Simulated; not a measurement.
# A point defect in Ge: Zr on a Ge site

A defect calculation: Zr on a Ge site in Ge, supercell of 32 sites.

Method: DFT PBEsol, scalar-relativistic, plane waves, PAW.

2 further runs of the same task are left out: 2 set aside as unsound or not needed.

## 1. Starting point

Symmetry: P6_3/mmc, No. 194, hexagonal system. Conventional cell: a = 3.997 Å, b = 3.997 Å, c = 6.596 Å, α = 90.00°, β = 90.00°, γ = 120.00°. Ge (site symmetry 3m) is surrounded by 4 Ge at 2.45 to 2.47 Å.

Structure file:

```
Ge
1.0
     3.99697    0.00000    0.00000
    -1.99848    3.46148    0.00000
     0.00000    0.00000    6.59637
Ge
4
Direct
  0.66667 0.33333 0.06291
  0.33333 0.66667 0.56291
  0.66667 0.33333 0.43709
  0.33333 0.66667 0.93709
```

It goes back to an entry of the Materials Project, which need not be the stable form.

It is the result of an earlier relaxation at this level (volume 22.82 Å³/atom; gap on the mesh: none (metal)).

The perfect supercell (rows 2 1 1; -2 -1 1; 0 -2 -1 in vectors of this cell) comes from an earlier run at this level (32 atoms, E(σ→0) -136111.3571 eV, gap 0.16 eV on its own mesh).

## 2. Setting up the defect

The atom at (0.323, 0.490, 0.750) of the supercell is replaced. The other atoms start on their ideal sites. Its neighbours are 3 Ge at 2.45 Å, 1 Ge at 2.47 Å.

## 3. Relaxation at the host's cell

File input.yaml:

```yaml
crystal:
  lattice:
    - [5.9954517985, 3.4614757098, 6.5963651289]
    - [-5.9954517985, -3.4614757098, 6.5963651289]
    - [3.9969678657, -6.9229514196, -6.5963651289]
  atoms:
    - { symbol: Zr, position: [0.3231225949, 0.4897892615, 0.75] }
    - { symbol: Ge, position: [0.5731225949, 0.7397892615, 0.25] }
    - { symbol: Ge, position: [0.4481225949, 0.1147892615, 0.5] }
    - { symbol: Ge, position: [0.9481225949, 0.6147892615, 0.5] }
    - { symbol: Ge, position: [0.1981225949, 0.8647892615, 1.0] }
    - { symbol: Ge, position: [0.6981225949, 0.3647892615, 1.0] }
    - { symbol: Ge, position: [0.8231225949, 0.9897892615, 0.75] }
    - { symbol: Ge, position: [0.0731225949, 0.2397892615, 0.25] }
    - { symbol: Ge, position: [0.3647892615, 0.6981225949, 0.5] }
    - { symbol: Ge, position: [0.6147892615, 0.9481225949, 0.0] }
    - { symbol: Ge, position: [0.4897892615, 0.3231225949, 0.25] }
    - { symbol: Ge, position: [0.9897892615, 0.8231225949, 0.25] }
    - { symbol: Ge, position: [0.2397892615, 0.0731225949, 0.75] }
    - { symbol: Ge, position: [0.7397892615, 0.5731225949, 0.75] }
    - { symbol: Ge, position: [0.8647892615, 0.1981225949, 0.5] }
    - { symbol: Ge, position: [0.1147892615, 0.4481225949, 0.0] }
    - { symbol: Ge, position: [0.5102107385, 0.6768774051, 0.75] }
    - { symbol: Ge, position: [0.7602107385, 0.9268774051, 0.25] }
    - { symbol: Ge, position: [0.6352107385, 0.3018774051, 0.5] }
    - { symbol: Ge, position: [0.1352107385, 0.8018774051, 0.5] }
    - { symbol: Ge, position: [0.3852107385, 0.0518774051, 1.0] }
    - { symbol: Ge, position: [0.8852107385, 0.5518774051, 1.0] }
    - { symbol: Ge, position: [0.0102107385, 0.1768774051, 0.75] }
    - { symbol: Ge, position: [0.2602107385, 0.4268774051, 0.25] }
    - { symbol: Ge, position: [0.5518774051, 0.8852107385, 0.5] }
    - { symbol: Ge, position: [0.8018774051, 0.1352107385, 0.0] }
    - { symbol: Ge, position: [0.6768774051, 0.5102107385, 0.25] }
    - { symbol: Ge, position: [0.1768774051, 0.0102107385, 0.25] }
    - { symbol: Ge, position: [0.4268774051, 0.2602107385, 0.75] }
    - { symbol: Ge, position: [0.9268774051, 0.7602107385, 0.75] }
    - { symbol: Ge, position: [0.0518774051, 0.3852107385, 0.5] }
    - { symbol: Ge, position: [0.3018774051, 0.6352107385, 0.0] }
basis:
  ecutwfc: 420
  xc_grid: 2
kpoints:
  mp_grid: { grid: [3, 3, 3], shift: [0.0, 0.0, 0.0] }
hamiltonian:
  xc: pbesol
scf:
  occupations: { method: gaussian, width: 0.1 }
output:
  forces: true
  stress: false
  eigenvalues: true
  write_density: true
  write_potential: true
  elf: true
  volumetric_format: npy
relax:
  adjacent_minimum: "off"
  f_tol: 0.025
  max_steps: 45
```

On the command line:

```console
> dft run input.yaml --threads 4 --pin off --max-ram 10240MiB --backend cpu --events-out ev --progress --plain --runs-dir out
```

Standard output, cut to the lines that bear on the results:

```text
Warning: RAYON_NUM_THREADS=4 ignored (pool sized by the plan → 4); use --threads N
[...]
Pseudopotentials: kind: paw
Pseudopotential: Zr, paw, valence charge 12, recommended cutoff 420 eV (normal), Zr.paw
Pseudopotential: Ge, paw, valence charge 14, recommended cutoff 420 eV (normal), Ge.paw
Functional definition: PBEsol
[...]
Crystal: 32 atoms, lattice volume = 730.107 Å³
Basis set: ecut = 420 eV, 14223 PW (Γ), exchange–correlation on 128×128×144 points (8 copies of the dense FFT grid, shifted against one another)
Bands: 268, of which v1, the nominal top of the filled ones, is band 223 counted from 1 (222 counted from 0)
Symmetry: 2 space group operations
Space group: Cm (ITA 8), of the structure as read, at distance tolerance 9.0e-5 Å
k-points: 10 of 27 (time reversal used)
[...]
SCF iter   1: F=—  HF=-135984.324859 eV  |F-HF|=—  |Δ(HF+E_count)|=         —  Δρ=4.28e-3  dr2=3.48e-1  ethr=1.77e-3  ⟨swp⟩=6.0  Hψ=11111  notcnv=0
[...]
relax step   1: F+E_penalty+E_count = -135984.28198756 eV  Δ(F+E_penalty+E_count) = +0.000e0 eV  max|allowed force component| = 1.847e0 eV/Å  Δτ_max = 0.0000 Å  (7 SCF iters, dr2 threshold 1.56e-5 eV, accepted)
[...]
relax step   3: F+E_penalty+E_count = -135984.83085912 eV  Δ(F+E_penalty+E_count) = -3.163e-2 eV  max|allowed force component| = 2.773e-1 eV/Å  Δτ_max = 0.1213 Å  (6 SCF iters, dr2 threshold 1.06e-5 eV, accepted)
[...]
relax step   4: F+E_penalty+E_count = -135984.85684090 eV  Δ(F+E_penalty+E_count) = -2.598e-2 eV  max|allowed force component| = 3.164e-2 eV/Å  Δτ_max = 0.0499 Å  (6 SCF iters, dr2 threshold 4.80e-6 eV, accepted)
[...]
SCF iter   6: F=-135984.857138 eV  HF=-135984.857138 eV  |F-HF|=8.03e-9  |Δ(HF+E_count)|=   9.66e-8  Δρ=1.74e-6  dr2=2.64e-8  ethr=2.24e-11  ⟨swp⟩=11.0  Hψ=16606  notcnv=0
[...]
```

## 4. The log goes on: Zr on a Ge site (f), charge +0, atoms relaxed at the host's cell

The log, continued, cut to the lines that bear on the results:

```text
relax step   5: F+E_penalty+E_count = -135984.85713834 eV  Δ(F+E_penalty+E_count) = -2.974e-4 eV  max|allowed force component| = 4.876e-3 eV/Å  Δτ_max = 0.0054 Å  (6 SCF iters, accepted)
SCF converged after 6 iterations
Free energy (F): -135984.857138 eV
[...]
E sigma→0 (E₀):  -135984.855965 eV
Entropy (-TS):   -0.002348 eV (-0.073 meV/atom)
Fermi energy:    8.488062 eV
[...]
--- Forces (eV/Å), atoms counted from 1 ---
  atom   1  Zr     0.00111986     0.00064655    -0.00224324
  atom   2  Ge     0.00182860     0.00277562     0.00241964
  atom   3  Ge    -0.00028658    -0.00300860    -0.00106734
  atom   4  Ge     0.00121659     0.00131846     0.00103021
  atom   5  Ge     0.00175012     0.00039437     0.00103021
  atom   6  Ge    -0.00274882     0.00125611    -0.00106734
  atom   7  Ge     0.00009980     0.00005762    -0.00026306
  atom   8  Ge     0.00331806     0.00019581     0.00241964
[...]
--- Band table (eV; the first three rows and the last of 10) ---
[...]
```

## 5. The output, continued: Zr on a Ge site (f), charge +0, atoms relaxed at the host's cell

The log, continued, cut to the lines that bear on the results:

```text
[...]
--- Relaxed structure (5 steps of the walk, 5 accepted, 0 SCFs on fresh bases) ---
  F+E_penalty+E_count = -135984.85713834 eV   max|allowed force component| = 4.876e-3 eV/Å
  atoms:
    - { symbol: Zr, position: [0.32604042519270027, 0.48670356787136276, 0.75] }
    - { symbol: Ge, position: [0.5711811782674334, 0.7380467285513526, 0.2455357197340759] }
    - { symbol: Ge, position: [0.44975653941778815, 0.11106776880210828, 0.497990552814053] }
    - { symbol: Ge, position: [0.9421743635009971, 0.6152452344594723, 0.49444713401232865] }
    - { symbol: Ge, position: [0.1977272294886685, 0.8707981004471437, 1.0055528659876711] }
    - { symbol: Ge, position: [0.7017659866037351, 0.36307721598805537, 1.002009447185947] }
    - { symbol: Ge, position: [0.8261638259980741, 0.9915911418762924, 0.7500000000000001] }
[...]
    - { symbol: Ge, position: [0.38707916726004177, 0.05116086409719489, 1.0031674842989593] }
    - { symbol: Ge, position: [0.8818305263821606, 0.5523108734251195, 0.9986703129389277] }
    - { symbol: Ge, position: [0.012889483114225553, 0.17928274656349485, 0.75] }
    - { symbol: Ge, position: [0.261250544735578, 0.42787962232392807, 0.25347374372626347] }
    - { symbol: Ge, position: [0.557269376985456, 0.8851932050500098, 0.49770072371866947] }
    - { symbol: Ge, position: [0.8095686532667867, 0.13749248133134034, 0.002299276281330642] }
    - { symbol: Ge, position: [0.6718005989318756, 0.5088617412586693, 0.24575767214301691] }
    - { symbol: Ge, position: [0.1760429267888586, 0.013104069115652366, 0.25424232785698303] }
    - { symbol: Ge, position: [0.43277205538319335, 0.24033729721249622, 0.75] }
    - { symbol: Ge, position: [0.9311469588390371, 0.7630673374195363, 0.75] }
    - { symbol: Ge, position: [0.033735783663923324, 0.3811541986792314, 0.4897693771328954] }
    - { symbol: Ge, position: [0.29396640653102796, 0.641384821546336, 0.010230622867104688] }
```

It took 10 min on 4 threads of Arm Neoverse V1, shared host; peak memory 4.3 GiB.

The steps of the relaxation:

| step | energy from step 1 (eV/cell) | largest force component (eV/Å) |
| --- | --- | --- |
| 1 | 0.0000 | 1.8467 |
| 2 | -0.5172 | 0.4127 |
| 3 | -0.5489 | 0.2773 |
| 4 | -0.5749 | 0.0316 |
| 5 | -0.5751 | 0.0049 |

Step 1 is the start.

Largest move: Ge29, 0.20 Å.

For the maps the cell is shifted so that the defect's site lies at its middle.

Density in a lattice plane of the grid's cell (edges 9.56 and 9.56 Å, at 0.500 of the third edge), which holds Zr and Ge.

Ten even steps from ' ' (0.00 e/Å³) to '@' (50.70 e/Å³):
```
                                                
                                                
                                                
    **--                                        
    ::..                        ....            
                                **++            
                                            ..  
                                          ::@@..
                                            ..  
                                                
                                                
                                                
                                                
                            ::..                
                            ##==                
        %%==                                    
        ..                                      
                  --##                          
--                ..--                        ..
%%                                            ::
```
Columns run along the first of these edges and rows up along the second, over one cell in 24 and 20 even steps from the bottom left corner. Atoms in the plane (fractional): Zr at (0.49, 0.51), Ge at (0.99, 0.01), Ge at (0.41, 0.09), Ge at (0.91, 0.60), Ge at (0.69, 0.71), Ge at (0.18, 0.20), Ge at (0.60, 0.26), Ge at (0.10, 0.78).

ELF in the same plane.

Ten even steps from ' ' (0.01) to '@' (0.85):
```
::==****::    ..--======::              ::====--
##%%##++==::      ......        ....      ::==++
##++----====::              ..--======..    ::++
==::    --==--..          ..--==========::....==
++::    --++--..        ..====--    --++++====**
%%**========..          --##**::    ::**##++==**
**%%**==::..          ....++%%**::::++%%**::..--
==++--..            ::####==++%%##++**##==      
====..        ..    **@@##%%==--**++==++==....--
==::                %%**  %%++    ....--========
..                ..%%@@%%%%::....      ::--==--
        ..          ..--==++####++::      ....  
    ..--==--::..    ..==%%%%**++++==..          
  ..==========--..  ::****==    --==--..        
  --==--....==++==::--**++::    ::====..        
::++==..    --**##++++####==::::==++--..      ..
++##**--..::++%%**--::==##%%++++++--..    ..::==
==**%%##++==####==    ..++##++==::      ..--====
  ::++##++--==++==    ::====::          --++==..
  ..==++::  ..--==========..            --++--  
```
Columns run along the first of these edges and rows up along the second, over one cell in 24 and 20 even steps from the bottom left corner. Atoms in the plane (fractional): Zr at (0.49, 0.51), Ge at (0.99, 0.01), Ge at (0.41, 0.09), Ge at (0.91, 0.60), Ge at (0.69, 0.71), Ge at (0.18, 0.20), Ge at (0.60, 0.26), Ge at (0.10, 0.78).

Both are smooth fields of the valence electrons: close to the nuclei they are not physical.

Outside the cores ELF peaks at 0.77 on the Ge–Ge line, 1.2 Å from Ge; 0.75 on the Ge–Zr line, 1.2 Å from Ge; 0.75 beside Ge, off the lines to its neighbours, 1.2 Å from Ge.

## 6. Formation energy and levels

| charge | E(defect cell) - E(host) (eV) | formation energy (eV) | moment over the host's (μB) | largest move (Å) | neighbours |
| --- | --- | --- | --- | --- | --- |
| 0 | 126.501 | 1.64 | 0.00 | 0.20 | 1 Ge at 2.60 Å, 3 Ge at 2.61 Å |

Atoms are taken from and returned to the elements' standard states: Ge -4253.494 eV, Zr -4128.635 eV an atom at this level.

## 7. Summary of results

| quantity | value |
| --- | --- |
| formation energy, neutral | 1.64 eV |
| nearest atoms after relaxation, one image of each, neutral | 1 Ge at 2.60 Å, 3 Ge at 2.61 Å |

The neutral defect costs 1.64 eV against the elements. Spin polarisation was off in the neutral run, so a moment could not show there. With 32 host sites the defect feels its images, so energies are good to tenths of an eV at best. A distortion of lower symmetry was not tried.
